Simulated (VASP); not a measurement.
# Cu2O (Cuprite) (Pn-3m) in VASP: electric field gradients with PBE0

Aim: the electric field gradients of Cu2O (Cuprite) with PBE0.

All numbers are computed with VASP 6.6.1; they aren't measurements. Logs are shortened: lines on timing, memory, paths and dates and some standing lists are left out, and cuts for length are marked.

## 1. The cell of the first run

Symmetry: Pn-3m, No. 224, cubic system. The conventional cell has a = 4.269 Å, b = 4.269 Å, c = 4.269 Å, α = 90.00°, β = 90.00°, γ = 90.00°. Cu (site symmetry -3m) has 2 O at 1.85 Å within 2.5 Å. O (site symmetry -43m) has 4 Cu at 1.85 Å within 2.5 Å.

## 2. Electric field gradients, PBE0

POSCAR

```
Cu2O
1.0
    4.2685000000      0.0000000000      0.0000000000
    0.0000000000      4.2685000000      0.0000000000
    0.0000000000      0.0000000000      4.2685000000
Cu O
4 2
Direct
    0.2500000000      0.2500000000      0.2500000000
    0.2500000000      0.7500000000      0.7500000000
    0.7500000000      0.7500000000      0.2500000000
    0.7500000000      0.2500000000      0.7500000000
    0.0000000000      0.0000000000      0.0000000000
    0.5000000000      0.5000000000      0.5000000000
```

INCAR.step1

```
  PREC = Accurate
  ENCUT = 520
  ISMEAR = 0
  SIGMA = 0.01
  LREAL = False
  LASPH = True
  NELM = 100
  ALGO = Normal
  ISIF = 2
  LWAVE = True
  LCHARG = False
  GGA = PE
  EDIFF = 1E-5
  NBANDS = 37
  LUSENCCL = False
```

INCAR.step2

```
  PREC = Accurate
  ENCUT = 520
  EDIFF = 1E-8
  ISMEAR = 0
  SIGMA = 0.01
  LREAL = False
  LASPH = True
  NELM = 100
  ALGO = Normal
  ISIF = 2
  LWAVE = False
  LCHARG = False
  GGA = PE
  LHFCALC = True
  AEXX = 0.25
  PRECFOCK = Fast
  LEFG = True
  ISTART = 1
  NBANDS = 37
  LUSENCCL = False
```

KPOINTS

```
regular mesh
0
Gamma
  3 3 3
```

Potentials or basis: VASP PAW PBE potentials, release 64 (Cu, O).

The run is started by

```sh
$ cat potpaw_PBE.64/Cu/POTCAR potpaw_PBE.64/O/POTCAR > POTCAR
$ cp INCAR.step1 INCAR
$ mpirun -np 1 vasp_std > vasp.out
$ cp INCAR.step2 INCAR
$ mpirun -np 1 vasp_std > vasp.out
```

OUTCAR:

```text
PREC = Accurate
   ENCUT = 520
   EDIFF = 1E-8
   ISMEAR = 0
   LREAL = False
   LASPH = True
   NELM = 100
   ISIF = 2
   GGA = PE
   LHFCALC = True
   AEXX = 0.25
   PRECFOCK = Fast
   ISTART = 1

 ion  position               nearest neighbor table
   1  0.250  0.250  0.250-   5 1.85   6 1.85
   2  0.250  0.750  0.750-   5 1.85   6 1.85
   3  0.750  0.750  0.250-   5 1.85   6 1.85
   4  0.750  0.250  0.750-   5 1.85   6 1.85
   5  0.000  0.000  0.000-   1 1.85   2 1.85   3 1.85   4 1.85
   6  0.500  0.500  0.500-   1 1.85   2 1.85   3 1.85   4 1.85

  LATTYP: Found a simple cubic cell.
 ALAT       =     4.2685000000

  Lattice vectors:

 A1 = (   4.2685000000,   0.0000000000,   0.0000000000)
 A2 = (   0.0000000000,   4.2685000000,   0.0000000000)
 A3 = (   0.0000000000,   0.0000000000,   4.2685000000)

Analysis of symmetry for initial positions (statically):
=====================================================================
 Subroutine PRICEL returns:
 Original cell was already a primitive cell.

 Routine SETGRP: Setting up the symmetry group for a
 simple cubic supercell.

 Subroutine GETGRP returns: Found 48 space group operations
 (whereof 24 operations were pure point group operations)
 out of a pool of 48 trial point group operations.

The static configuration has the point symmetry T_d .
 The point group associated with its full space group is O_h .

Analysis of symmetry for dynamics (positions and initial velocities):
=====================================================================
 Subroutine PRICEL returns:
 Original cell was already a primitive cell.

 Routine SETGRP: Setting up the symmetry group for a
 simple cubic supercell.

 Subroutine GETGRP returns: Found 48 space group operations
 (whereof 24 operations were pure point group operations)
 out of a pool of 48 trial point group operations.

The dynamic configuration has the point symmetry T_d .
 The point group associated with its full space group is O_h .

 Subroutine INISYM returns: Found 48 space group operations
 (whereof 24 operations are pure point group operations),
 and found     1 'primitive' translations

[... 141 lines left out ...]
 cond. band min:       6.0897686747   @ k =   0.0000   0.0000   0.0000
 fundamental gap:      2.8006042296
 Fermi energy:         3.3727597267

 k-point     1 :       0.0000    0.0000    0.0000
  band No.  band energies     occupation
      1     -18.3968      2.00000
      2     -17.6274      2.00000
      3      -4.3536      2.00000
      4      -4.3536      2.00000
      5      -4.3536      2.00000
      6      -1.7334      2.00000
[... 149 lines left out ...]
     36      15.9178      0.00000
     37      17.4526      0.00000

------------------------ aborting loop because EDIFF is reached ----------------------------------------

  FORCE on cell =-STRESS in cart. coord.  units (eV):
  Direction    XX          YY          ZZ          XY          YZ          ZX
  --------------------------------------------------------------------------------------
  -------------------------------------------------------------------------------------
  Total        0.8579652      0.8579652      0.8579652      0.0000000     -0.0000000     -0.0000000
  in kB       17.6747963     17.6747963     17.6747963      0.0000000     -0.0000000     -0.0000000
  external PRESSURE =      17.6747963 kB  Pullay stress =       0.0000000 kB

 VOLUME and BASIS-vectors are now :
 -----------------------------------------------------------------------------
  energy-cutoff  :      520.00
  volume of cell :       77.77
      direct lattice vectors                 reciprocal lattice vectors
     4.268500000  0.000000000  0.000000000     0.234274335  0.000000000  0.000000000
     0.000000000  4.268500000  0.000000000     0.000000000  0.234274335  0.000000000
     0.000000000  0.000000000  4.268500000     0.000000000  0.000000000  0.234274335

 POSITION                                       TOTAL-FORCE (eV/Angst)
 -----------------------------------------------------------------------------------
      1.06713      1.06713      1.06713         0.000000      0.000000      0.000000
      1.06713      3.20138      3.20138        -0.000000     -0.000000      0.000000
      3.20138      3.20138      1.06713         0.000000      0.000000     -0.000000
      3.20138      1.06713      3.20138         0.000000     -0.000000      0.000000
      0.00000      0.00000      0.00000        -0.000000      0.000000     -0.000000
      2.13425      2.13425      2.13425         0.000000      0.000000      0.000000
 -----------------------------------------------------------------------------------
    total drift:                               -0.000000     -0.000000     -0.000000

  FREE ENERGIE OF THE ION-ELECTRON SYSTEM (eV)
  ---------------------------------------------------
  free  energy   TOTEN  =       -33.7110460978 eV

  energy  without entropy=      -33.7110460978  energy(sigma->0) =      -33.71104610

 Electric field gradients (V/A^2)
---------------------------------------------------------------------
 ion       V_xx      V_yy      V_zz      V_xy      V_xz      V_yz
---------------------------------------------------------------------
   1       0.000     0.000    -0.000   -35.301   -35.301   -35.301
   2       0.000     0.000    -0.000    35.301    35.301   -35.301
   3       0.000     0.000    -0.000   -35.301    35.301    35.301
   4       0.000     0.000    -0.000    35.301   -35.301    35.301
   5       0.000     0.000    -0.000    -0.000    -0.000    -0.000
   6       0.000     0.000    -0.000    -0.000    -0.000    -0.000
---------------------------------------------------------------------

 Electric field gradients after diagonalization (V/A^2)
 (convention: |V_zz| > |V_xx| > |V_yy|)
----------------------------------------------------------------------
 ion       V_xx      V_yy      V_zz     asymmetry (V_yy - V_xx)/ V_zz
----------------------------------------------------------------------
   1      35.301    35.301   -70.602       0.000
   2      35.301    35.301   -70.602       0.000
   3      35.301    35.301   -70.602       0.000
   4      35.301    35.301   -70.602       0.000
   5       0.000     0.000    -0.000       0.529
   6       0.000     0.000    -0.000       0.570
----------------------------------------------------------------------

           NMR quadrupolar parameters

 Cq : quadrupolar parameter    Cq=e*Q*V_zz/h
 eta: asymmetry parameters     (V_yy - V_xx)/ V_zz
 Q  : nuclear electric quadrupole moment in mb (millibarn)
----------------------------------------------------------------------
 ion       Cq(MHz)       eta       Q (mb)
----------------------------------------------------------------------
   1      -0.171       0.000       1.000
   2      -0.171       0.000       1.000
   3      -0.171       0.000       1.000
   4      -0.171       0.000       1.000
   5      -0.000       0.529       1.000
   6      -0.000       0.570       1.000
----------------------------------------------------------------------
```

OUTCAR.step1:

```text
PREC = Accurate
   ENCUT = 520
   ISMEAR = 0
   LREAL = False
   LASPH = True
[... 376 lines left out ...]
      3.20138      3.20138      1.06713        -0.000000      0.000000      0.000000
      3.20138      1.06713      3.20138         0.000000      0.000000     -0.000000
      0.00000      0.00000      0.00000         0.000000     -0.000000     -0.000000
      2.13425      2.13425      2.13425         0.000000     -0.000000     -0.000000
 -----------------------------------------------------------------------------------
    total drift:                               -0.000000      0.000000      0.000000

  FREE ENERGIE OF THE ION-ELECTRON SYSTEM (eV)
  ---------------------------------------------------
  free  energy   TOTEN  =       -27.2316120493 eV

  energy  without entropy=      -27.2316120493  energy(sigma->0) =      -27.23161205
```

OSZICAR.step1:

```text
N       E                     dE             d eps       ncg     rms          rms(c)
DAV:   1     0.545048982007E+03    0.54505E+03   -0.25179E+04   296   0.237E+03
DAV:   2     0.630820004711E+02   -0.48197E+03   -0.45938E+03   296   0.450E+02
DAV:   3    -0.273022488569E+02   -0.90384E+02   -0.85876E+02   377   0.217E+02
DAV:   4    -0.332812877243E+02   -0.59790E+01   -0.59032E+01   451   0.616E+01
DAV:   5    -0.333379350801E+02   -0.56647E-01   -0.56631E-01   406   0.756E+00    0.184E+01
DAV:   6    -0.303106825186E+02    0.30273E+01   -0.50352E+01   374   0.132E+02    0.122E+01
DAV:   7    -0.271849284606E+02    0.31258E+01   -0.13287E+01   382   0.849E+01    0.311E+00
DAV:   8    -0.272602862340E+02   -0.75358E-01   -0.14685E+00   363   0.671E+00    0.161E+00
DAV:   9    -0.272383543019E+02    0.21932E-01   -0.76369E-02   382   0.384E+00    0.612E-01
DAV:  10    -0.272325205206E+02    0.58338E-02   -0.31733E-02   406   0.273E+00    0.268E-01
DAV:  11    -0.272316861918E+02    0.83433E-03   -0.54698E-03   441   0.844E-01    0.762E-02
DAV:  12    -0.272316023968E+02    0.83795E-04   -0.80874E-04   382   0.292E-01    0.177E-02
DAV:  13    -0.272316120493E+02   -0.96525E-05   -0.95107E-05   366   0.130E-01
   1 F= -.27231612E+02 E0= -.27231612E+02  d E =-.110549E-22
```

Wall time 7.6 min (1 × NVIDIA H100 80GB with 1 thread of AMD EPYC 7R13 (Zen 3), shared host); peak memory 1.2 GiB.

Results:

```
Free energy            : -33.7110 eV
Pressure               : 1.8 GPa
Band gap on the k mesh : 2.80 eV, direct
```

Electric field gradients, principal values (V/Å²):
```csv
atom,least,middle,greatest (by size)
1 Cu,35.301,35.301,-70.602
2 Cu,35.301,35.301,-70.602
3 Cu,35.301,35.301,-70.602
4 Cu,35.301,35.301,-70.602
5 O,0.000,0.000,0.000
6 O,0.000,0.000,0.000
```

Caveat: the k points lie up to 0.49 Å⁻¹ apart; without QUAD_EFG the Cq values of the log hold for a quadrupole moment of 1 mb, not for the nuclei; the PAW data sets were made with another functional, which shifts forces and pressure a little.
